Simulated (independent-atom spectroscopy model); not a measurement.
Calculated for a thin film: kinematic factor at the mean atomic weight, Rutherford cross section in the laboratory frame with L'Ecuyer screening, area = atoms × cross section. Energy loss, isotope splitting and nuclear resonances are left out, resolution is ideal, and atoms about as light as the ion give no peak. Conditions: 1.5 MeV ⁴He ions, scattering angle 165°.

Q: Which composition gives this spectrum?

```csv
energy (keV),relative intensity
1326,99.4
1357,100.0
```

In this model the signal per atom, relative to the largest, is 0.662 for the peak at 1326, 1.00 for the peak at 1357.

A. GdTe
B. Gd₂Te
C. GdTe₂
D. Gd₂Te₃

A: D. Assignments: 1326 Te, 1357 Gd. Intensity over signal per atom gives Te 99.4/0.662 ≈ 150, Gd 100.0/1.00 ≈ 100, in the ratio 3 : 2.
